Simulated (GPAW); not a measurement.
# HoBi (Pm-3m) in GPAW: single point with LDA

Aim: the single point of HoBi with LDA.

All numbers are computed with GPAW 26.7.0; they aren't measurements. Logs are shortened: lines on timing, memory, paths and dates and some standing lists are left out, and cuts for length are marked. The log counts tension as positive stress, the text compression.

### 1 The structure

It takes space group Pm-3m (No. 221, cubic). The conventional cell has a = 3.883 Å, b = 3.883 Å, c = 3.883 Å, α = 90.00°, β = 90.00°, γ = 90.00°. Bi (site symmetry m-3m) has 8 Ho at 3.36 Å as nearest neighbours. Ho (site symmetry m-3m) is surrounded by 8 Bi at 3.36 Å.

Measurements of this composition are mostly on another form, of space group No. 225.

### 2 Single point, LDA, collinear spin, ferromagnetic start

The input, run.py:

```python
from ase import Atoms
from ase.dft.bandgap import bandgap
from ase.io import write
from ase.units import GPa
from gpaw import GPAW, PW

atoms = Atoms(['Bi', 'Ho'],
              cell=[[3.883022, 0.0, 0.0],
                    [0.0, 3.883022, 0.0],
                    [0.0, 0.0, 3.883022]],
              scaled_positions=[[0.5, 0.5, 0.5],
                                [0.0, 0.0, 0.0]],
              pbc=True)
atoms.set_initial_magnetic_moments([0.0, 4.0])

calc = GPAW(mode=PW(800),
            xc='LDA',
            kpts={'size': (7, 7, 7), 'gamma': True},
            occupations={'name': 'methfessel-paxton', 'order': 0, 'width': 0.02},
            nbands=33,
            convergence={'density': 1e-05, 'energy': 1e-05},
            maxiter=150,
            txt='gpaw.txt')
atoms.calc = calc
energy = atoms.get_potential_energy()
forces = atoms.get_forces()
stress = atoms.get_stress()
calc.write('gs.gpw')
write('result.traj', atoms)
print(f'Energy: {energy:.6f} eV')
print('Forces (eV/A):')
print(forces.round(4))
print('Stress (GPa):', (stress / GPa).round(3))
print('Moments:', calc.get_magnetic_moments().round(3))
print('Fermi level:', round(calc.get_fermi_level(), 4), 'eV')
print(f'Gap: {bandgap(calc)[0]:.4f} eV, direct: {bandgap(calc, direct=True)[0]:.4f} eV')
```

Potentials or basis: the program's PAW data sets (release 1.2.1) made for this functional, pw.

The run is started by

```bash
$ OMP_NUM_THREADS=1 python run.py
```

gpaw.txt:

```text
__  _  _
 | _ |_)|_||  |
 |__||  | ||/\| - 26.7.0

Input parameters:
  mode=PW(ecut=800.0),
  convergence={'density': 1e-05, 'energy': 1e-05},
  kpts=MonkhorstPack(size=(7, 7, 7), gamma=True),
  maxiter=150,
  nbands=33,
  occupations=Occupations(name='methfessel-paxton', order=0, width=0.02),
  xc=XC(name='LDA')

Diagonalizing LCAO Hamiltonian
Converting LCAO to pw mode
   .---------.
  /|         |
 * |         |
 | |   Bi    |
 | |         |
 | .---------.
 |/         /
 Ho--------*

Atoms  # Å, Bohr magnetons
|   | symbol |        x |        y |        z |    initial magnetic moments |
|---|--------|----------|----------|----------|-----------------------------|
| 0 |     Bi | 1.941511 | 1.941511 | 1.941511 | ( 0.0000,  0.0000,  0.0000) |
| 1 |     Ho | 0.000000 | 0.000000 | 0.000000 | ( 0.0000,  0.0000,  4.0000) |

Unit cell  # Å
| periodic |        x |        y |        z |  lengths |    angles |
|----------|----------|----------|----------|----------|-----------|
|      yes | 3.883022 | 0.000000 | 0.000000 | 3.883022 | 90.000000 |
|      yes | 0.000000 | 3.883022 | 0.000000 | 3.883022 | 90.000000 |
|      yes | 0.000000 | 0.000000 | 3.883022 | 3.883022 | 90.000000 |

Number of symmetries: 48
Symmetry operations  # r_c * U_cc + t_c -> r_c
|    | kind |            matrix            |
|----|------|------------------------------|
|  0 |  E   |  1, 0, 0,  0, 1, 0,  0, 0, 1 |
|  1 |  σ   |  1, 0, 0,  0, 1, 0,  0, 0,-1 |
|  2 |  σ   |  1, 0, 0,  0, 0, 1,  0, 1, 0 |
|  3 |  C4  |  1, 0, 0,  0, 0, 1,  0,-1, 0 |
|  4 |  C4  |  1, 0, 0,  0, 0,-1,  0, 1, 0 |
|  5 |  σ   |  1, 0, 0,  0, 0,-1,  0,-1, 0 |
|  6 |  σ   |  1, 0, 0,  0,-1, 0,  0, 0, 1 |
|  7 |  C2  |  1, 0, 0,  0,-1, 0,  0, 0,-1 |
|  8 |  σ   |  0, 1, 0,  1, 0, 0,  0, 0, 1 |
|  9 |  C2  |  0, 1, 0,  1, 0, 0,  0, 0,-1 |
| 10 |  C3  |  0, 1, 0,  0, 0, 1,  1, 0, 0 |
| 11 |  S6  |  0, 1, 0,  0, 0, 1, -1, 0, 0 |
| 12 |  S6  |  0, 1, 0,  0, 0,-1,  1, 0, 0 |
| 13 |  C3  |  0, 1, 0,  0, 0,-1, -1, 0, 0 |
| 14 |  C4  |  0, 1, 0, -1, 0, 0,  0, 0, 1 |
| 15 |  S4  |  0, 1, 0, -1, 0, 0,  0, 0,-1 |
| 16 |  C3  |  0, 0, 1,  1, 0, 0,  0, 1, 0 |
| 17 |  S6  |  0, 0, 1,  1, 0, 0,  0,-1, 0 |
| 18 |  σ   |  0, 0, 1,  0, 1, 0,  1, 0, 0 |
| 19 |  C4  |  0, 0, 1,  0, 1, 0, -1, 0, 0 |
| 20 |  C2  |  0, 0, 1,  0,-1, 0,  1, 0, 0 |
| 21 |  S4  |  0, 0, 1,  0,-1, 0, -1, 0, 0 |
| 22 |  S6  |  0, 0, 1, -1, 0, 0,  0, 1, 0 |
| 23 |  C3  |  0, 0, 1, -1, 0, 0,  0,-1, 0 |
| 24 |  S6  |  0, 0,-1,  1, 0, 0,  0, 1, 0 |
| 25 |  C3  |  0, 0,-1,  1, 0, 0,  0,-1, 0 |
| 26 |  C4  |  0, 0,-1,  0, 1, 0,  1, 0, 0 |
| 27 |  σ   |  0, 0,-1,  0, 1, 0, -1, 0, 0 |
| 28 |  S4  |  0, 0,-1,  0,-1, 0,  1, 0, 0 |
| 29 |  C2  |  0, 0,-1,  0,-1, 0, -1, 0, 0 |
| 30 |  C3  |  0, 0,-1, -1, 0, 0,  0, 1, 0 |
| 31 |  S6  |  0, 0,-1, -1, 0, 0,  0,-1, 0 |
| 32 |  C4  |  0,-1, 0,  1, 0, 0,  0, 0, 1 |
| 33 |  S4  |  0,-1, 0,  1, 0, 0,  0, 0,-1 |
| 34 |  S6  |  0,-1, 0,  0, 0, 1,  1, 0, 0 |
| 35 |  C3  |  0,-1, 0,  0, 0, 1, -1, 0, 0 |
| 36 |  C3  |  0,-1, 0,  0, 0,-1,  1, 0, 0 |
| 37 |  S6  |  0,-1, 0,  0, 0,-1, -1, 0, 0 |
| 38 |  σ   |  0,-1, 0, -1, 0, 0,  0, 0, 1 |
| 39 |  C2  |  0,-1, 0, -1, 0, 0,  0, 0,-1 |
| 40 |  σ   | -1, 0, 0,  0, 1, 0,  0, 0, 1 |
| 41 |  C2  | -1, 0, 0,  0, 1, 0,  0, 0,-1 |
| 42 |  C2  | -1, 0, 0,  0, 0, 1,  0, 1, 0 |
| 43 |  S4  | -1, 0, 0,  0, 0, 1,  0,-1, 0 |
| 44 |  S4  | -1, 0, 0,  0, 0,-1,  0, 1, 0 |
| 45 |  C2  | -1, 0, 0,  0, 0,-1,  0,-1, 0 |
| 46 |  C2  | -1, 0, 0,  0,-1, 0,  0, 0, 1 |
| 47 |  i   | -1, 0, 0,  0,-1, 0,  0, 0,-1 |

BZ-sampling:
  Number of BZ points: 343
  Number of IBZ points: 20

  Monkhorst-Pack size: [7, 7, 7]
  Monkhorst-Pack shift: [0, 0, 0]

K-points  # in reciprocal-cell coordinates
|     |                                coordinates |     weight |
|-----|--------------------------------------------|------------|
|   0 | (  0.00000000,   0.00000000,   0.00000000) | 0.00291545 |
|   1 | (  0.14285714,   0.00000000,   0.00000000) | 0.01749271 |
|   2 | (  0.14285714,   0.14285714,   0.00000000) | 0.03498542 |
|   3 | (  0.14285714,   0.14285714,   0.14285714) | 0.02332362 |
|   4 | (  0.28571429,   0.00000000,   0.00000000) | 0.01749271 |
|   5 | (  0.28571429,   0.14285714,   0.00000000) | 0.06997085 |
|   6 | (  0.28571429,   0.14285714,   0.14285714) | 0.06997085 |
|   7 | (  0.28571429,   0.28571429,   0.00000000) | 0.03498542 |
|   8 | (  0.28571429,   0.28571429,   0.14285714) | 0.06997085 |
|   9 | (  0.28571429,   0.28571429,   0.28571429) | 0.02332362 |
| ... |                                            |            |
|  19 | (  0.42857143,   0.42857143,   0.42857143) | 0.02332362 |

Plane wave coefficients: 3031
Cutoff: 800.0 eV

Spin-components: 2 (collinear spins)
Bands:           33
Projectors:      14
Spin-degeneracy: 1
Datatype:        complex128

Parallelization:
  kpt:    1
  domain: 1
  band:   1

Density:
  Valence electrons: 36.0
  Components: 2
  Grid points: [27 27 27]
  Charge: 0.0  # |e|

Potential:
  Grid points: [27 27 27]

species:
  Bi:
    name:    Bismuth
    Z:       83.0
    valence: 15
    core:    68
    charge:  0.0  # [|e|]
    compensation charges:
      type: gauss
      rc: 0.38  # [Å]
      lmax: 2
    cutoffs:
      filter: 2.23  # [Å]
      core: 2.33  # [Å]
    projectors
    | kind |    occ | energy [eV] | rcut [Å] |
    |------|--------|-------------|----------|
    |   6s |  2.000 |     -14.665 |    1.286 |
    |   6p |  3.000 |      -4.777 |    1.275 |
    |   5d | 10.000 |     -27.225 |    1.349 |
    |    s |        |      12.546 |    1.286 |
    |    p |        |      22.434 |    1.275 |
    |    d |        |      -0.013 |    1.349 |

    Using partial waves for Bi as LCAO basis

  Ho:
    name:    Holmium
    Z:       67.0
    valence: 21
    core:    46
    charge:  0.0  # [|e|]
    compensation charges:
      type: gauss
      rc: 0.35  # [Å]
      lmax: 2
    cutoffs:
      filter: 1.17  # [Å]
      core: 1.75  # [Å]
    projectors
    | kind |    occ | energy [eV] | rcut [Å] |
    |------|--------|-------------|----------|
    |   5s |  2.000 |     -50.534 |    1.164 |
    |   6s |  2.000 |      -3.941 |    1.164 |
    |   5p |  6.000 |     -26.005 |    1.164 |
    |   6p |  0.000 |      -1.196 |    1.164 |
    |   5d |  0.000 |      -1.207 |    1.164 |
    |   4f | 11.000 |      -3.355 |    1.164 |
    |    d |        |      26.005 |    1.164 |
    |    f |        |      23.857 |    1.164 |

    Using partial waves for Ho as LCAO basis

Reference energy: -927625.483349  # eV

eigensolver:
  PPCG
  Converge bands: occupied
  niter=2

density mixing:
  MSR1-Mixer
  Pratt-step length: 0.05
  Maximum mixing coefficient: 0.75
  Old densities: 10
  SVD Regularization: 0.005
  Good broyden scale: 1.0
  Trust region scale: 1.0
  Backstep threshold: 4.0
  History deletion threshold: 6.0
  Fourier metric: weight=20.0, sigma=0.015

occupation numbers:
  Methfessel-Paxton:
    width: 0.0200  # eV
    order: 0

poisson solver:
  ecut: 6400.0  # eV

xc functional:
  name: None

convergence criteria:
- Maximum integral of absolute [dens]ity change: 1e-05 electrons / valence electron
- Maximum [total energy] change in last 3 cyles: 1e-05 eV / valence electron
- Maximum integral of absolute [eigenst]ate change: 4e-08 eV^2 / valence electron
maximum number of iterations: 150

SCF iterations
|iter     | |      energy | eigst |  dens |  magmom |
|---------|-|-------------|-------|-------|---------|
|iter:   1| |  -28.571513 | +0.18 |       |  +3.8399|
|iter:   2| |  -12.428988 | -1.00 | -0.50 |  +3.6546|
|iter:   3| |  -15.086397 | -1.01 | -0.80 |  +3.4313|
|iter:   4| |  -11.144813 | -1.56 | -0.62 |  +3.5417|
|iter:   5| |  -11.008214 | -2.82 | -1.22 |  +3.5608|
|iter:   6| |  -11.030620 | -2.86 | -1.60 |  +3.4844|
|iter:   7| |  -11.010437 | -3.18 | -1.62 |  +3.4737|
|iter:   8| |  -11.038791 | -4.20 | -2.05 |  +3.4747|
|iter:   9| |  -11.000348 | -4.69 | -2.11 |  +3.4757|
|iter:  10| |  -10.999734 | -4.87 | -2.41 |  +3.4757|
|iter:  11| |  -10.999539 | -6.31 | -2.78 |  +3.4733|
|iter:  12| |  -10.999776c| -5.42 | -2.84 |  +3.4713|
|iter:  13| |  -10.999424c| -6.38 | -2.99 |  +3.4686|
|iter:  14| |  -10.999505c| -7.47c| -3.49 |  +3.4679|
|iter:  15| |  -10.999445c| -8.25c| -3.95 |  +3.4675|
|iter:  16| |  -10.999450c| -7.97c| -4.19 |  +3.4671|
|iter:  17| |  -10.999451c| -8.50c| -4.85 |  +3.4668|
|iter:  18| |  -10.999450c| -9.04c| -5.10c|  +3.4667|

Converged in 18 steps
Energy contributions relative to reference atoms: (reference = -927625.483349)

Energy contributions:
  Kinetic:         -26.646001
  Coulomb:          24.962160
  Zero:             -0.633883
  External:          0.000000
  Xc:               -8.675732
  Entropy:          -0.011990
  Spinorbit:         0.000000
  ----------------------------
  Free energy:     -11.005445
  Extrapolated:    -10.999450

dipole moment: (-19.625872, -19.625872, -19.625872)  # |e|*Ang

Total magnetic moment: (0.000000, 0.000000, 3.466702)

Local magnetic moments
|        x |        y |        z |
|----------|----------|----------|
| 0.000000 | 0.000000 | 0.009029 |  # Bi   0
| 0.000000 | 0.000000 | 3.399331 |  # Ho   1

Fermi level: 8.314
Eigenvalues  # (at kpt = [0.000, 0.000, 0.000])
| band index |      eig [eV] | occ [0-1] |      eig [eV] | occ [0-1] |
|------------|---------------|-----------|---------------|-----------|
|          0 |       -39.769 |     1.000 |       -38.352 |     1.000 |
|        ... |               |           |               |           |
|          9 |        -3.420 |     1.000 |        -3.391 |     1.000 |
|         10 |         5.711 |     1.000 |         8.019 |     1.000 |
|         11 |         5.775 |     1.000 |         8.019 |     1.000 |
|         12 |         5.775 |     1.000 |         8.019 |     1.000 |
|         13 |         5.775 |     1.000 |         8.270 |     0.999 |
|         14 |         5.848 |     1.000 |         8.270 |     0.999 |
|         15 |         5.848 |     1.000 |         8.270 |     0.999 |
|         16 |         5.848 |     1.000 |         8.318 |     0.373 |
|         17 |         8.328 |     0.151 |         8.505 |     0.000 |
|         18 |         8.328 |     0.151 |         8.505 |     0.000 |
|         19 |         8.963 |     0.000 |         9.307 |     0.000 |
|         20 |         8.963 |     0.000 |         9.307 |     0.000 |
|         21 |         8.963 |     0.000 |         9.307 |     0.000 |
|         22 |         9.945 |     0.000 |        10.090 |     0.000 |
|         23 |        12.296 |     0.000 |        12.683 |     0.000 |
|        ... |               |           |               |           |
|         32 |        21.870 |     0.000 |        22.027 |     0.000 |

No gap
No difference between direct/indirect transitions

Forces  # eV/Ang
|        x |        y |        z |
|----------|----------|----------|
| -0.00000 | -0.00000 | -0.00000 |  # Bi   0
|  0.00000 |  0.00000 |  0.00000 |  # Ho   1

Stress tensor  # eV/Ang^3
|         x |         y |        z |
|-----------|-----------|----------|
|  0.018865 | -0.000000 | 0.000000 |
| -0.000000 |  0.018865 | 0.000000 |
|  0.000000 |  0.000000 | 0.018865 |

# Writing to gs.gpw (mode='')
```

Run time: 2.2 min. Hardware: 1 thread of Arm Neoverse V1, shared host; peak memory 0.27 GiB.

Results:

```yaml
Free_energy: -11.0054 eV
Pressure: -3.0 GPa
Band_gap_on_the_k_mesh: none (metal or under the smearing width)
Net_moment: 3.47 μB per cell
Site_moments: Bi +0.01; Ho +3.40 μB
```

Levels at points of the mesh, in eV from the Fermi level:
Spin up:
```tsv
k point	band 16	band 17	band 18	band 19	band 20	band 21	band 22	band 23	band 24	band 25
(0.00, 0.00, 0.00)	-2.47	-2.47	0.01	0.01	0.65	0.65	0.65	1.63	3.98	3.98
```
Spin down:
```
           k point  band 14  band 15  band 16  band 17  band 18  band 19
(0.00, 0.00, 0.00)    -0.04    -0.04    -0.04     0.00     0.19     0.19
```

Caveat: one-centre terms of the f shell are cut off; the magnetic or orbital state may not be the lowest; spin-orbit coupling is left out, which moves the levels of the heavy elements; without U or exact exchange the f levels are misplaced, which can close gaps and shift moments and volumes.
